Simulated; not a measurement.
This script for an equation of state with a fit of CuGe2P3, space group P3m1 with the program's Python interface holds a mistake.

Script `run_eos.py`:
```python
"""Energy against volume for CuGe2P3, with a fit."""

import logging
import sys

import dft as az
import numpy as np
from pymatgen.analysis.eos import EOS

logging.basicConfig(stream=sys.stdout, format="%(levelname)s:%(name)s:%(message)s")
logger = logging.getLogger("calc")
logger.setLevel(logging.INFO)

VECTORS = np.array([
    [3.862887, 0.0, 0.0],
    [-1.931443, 3.345358, 0.0],
    [0.0, 0.0, 9.319953],
])
SITES = [
    ("Cu", [0.0, 0.0, 0.980052]),
    ("Ge", [2 / 3, 1 / 3, 0.326846]),
    ("Ge", [1 / 3, 2 / 3, 0.692943]),
    ("P", [0.0, 0.0, 0.226933]),
    ("P", [2 / 3, 1 / 3, 0.586388]),
    ("P", [1 / 3, 2 / 3, 0.936837]),
]


def on_lattice(cell):
    crystal = az.Crystal(lattice=az.Lattice.of(cell))
    for symbol, position in SITES:
        crystal = crystal.atom(symbol, position)
    return crystal

# uniform scaling of the cell
volumes, energies, pressures = [], [], []
for scale in np.linspace(0.92, 1.08, 7):
    cell = VECTORS * scale ** (1 / 3)
    job = (
        on_lattice(cell).calculation()
        .functional(az.Functional.PBESOL)
        .basis(450)  # cutoff of the orbital basis
        .occupations("fermi_dirac")  # the run then minimises F = E - TS
        .scf(extra_bands=-2)
        .kpoints(7, 7, 3)  # sampling of the Brillouin zone
        .stress()
    )
    r = job.run(threads=1, backend="cpu").report
    volumes.append(abs(np.linalg.det(cell)) / len(SITES))
    energies.append(r["free_energy_ev"] / len(SITES))
    pressures.append(np.trace(r["stress_gpa"]) / 3)
    logger.info(f"V = {volumes[-1]:8.4f} A^3/atom  F = {energies[-1]:.5f} eV/atom  P = {pressures[-1]:8.3f} GPa")

for form in ["pourier_tarantola", "birch_murnaghan"]:
    fit = EOS(eos_name=form).fit(volumes, energies)
    logger.info(f"{form:18s} V0 {fit.v0:8.4f} A^3/atom  B0 {fit.b0_GPa:7.1f} GPa  B1 {fit.b1:5.2f}")
```

```console
$ python run_eos.py
Traceback (most recent call last):
  File "run_eos.py", line 48, in <module>
    r = job.run(threads=1, backend="cpu").report
        ~~~~~~~^^^^^^^^^^^^^^^^^^^^^^^^^^
  ...
dft.RefusalError: YAML parse error: error: line 21 column 18: invalid u64
  --> <input>:21:18
   |
19 |   xc: pbesol
20 | scf:
21 |   n_extra_bands: -2
   |                  ^ invalid u64
22 |   occupations:
23 |     method: fermi_dirac
   |
$ echo $?
1
```
(Library frames cut from the traceback.)

What is wrong, and how is it mended?

The fault: a negative count of extra bands. The correction:

```diff
--- before
+++ after
@@ -43,3 +43,3 @@
         .occupations("fermi_dirac")  # the run then minimises F = E - TS
-        .scf(extra_bands=-2)
+        .scf(tolerance=1e-09)
         .kpoints(7, 7, 3)  # sampling of the Brillouin zone
```

The mended script runs so:

```console
$ python run_eos.py
DeckWarning: output.stress: scf.convergence.dr2_threshold = 1e-9 eV is looser than the 6e-10 eV advised for a printed stress (1e-10 eV for each atom of the cell: 6). What an SCF threshold leaves in a stress goes as its square root, and in the free energy as the threshold itself, and one threshold admits the most on a [...]
INFO:calc:V =  18.4674 A^3/atom  F = -2885.94416 eV/atom  P =    3.944 GPa
INFO:calc:V =  19.0026 A^3/atom  F = -2885.95279 eV/atom  P =    1.292 GPa
INFO:calc:V =  19.5379 A^3/atom  F = -2885.95322 eV/atom  P =   -0.975 GPa
INFO:calc:V =  20.0732 A^3/atom  F = -2885.94665 eV/atom  P =   -2.908 GPa
INFO:calc:V =  20.6085 A^3/atom  F = -2885.93410 eV/atom  P =   -4.555 GPa
INFO:calc:V =  21.1438 A^3/atom  F = -2885.91648 eV/atom  P =   -5.959 GPa
INFO:calc:V =  21.6791 A^3/atom  F = -2885.89451 eV/atom  P =   -7.162 GPa
INFO:calc:pourier_tarantola  V0  19.2985 A^3/atom  B0    80.9 GPa  B1  4.53
INFO:calc:birch_murnaghan    V0  19.2971 A^3/atom  B0    80.9 GPa  B1  4.73
```
(Warnings from the package without file and line, shortened.)

Absolute energies stand on the zero of these potentials, so only differences at equal settings mean something. No spin polarisation was allowed. Shape and fractional positions are held along the curve, so the bulk modulus is an upper value where they are free to relax, by a factor of two or more in layered or hydrogen-bonded cells. The mesh is modest for a metal, so energies can be off by several to tens of meV an atom and pressures by half a GPa or more; differences at equal mesh fare better. Pressure is positive in compression. The structure comes from a database of computed cells and needn't be a stable or known phase. The whole script took 95 s on 1 thread of Arm Neoverse V1 (shared host), peak memory 0.55 GiB.
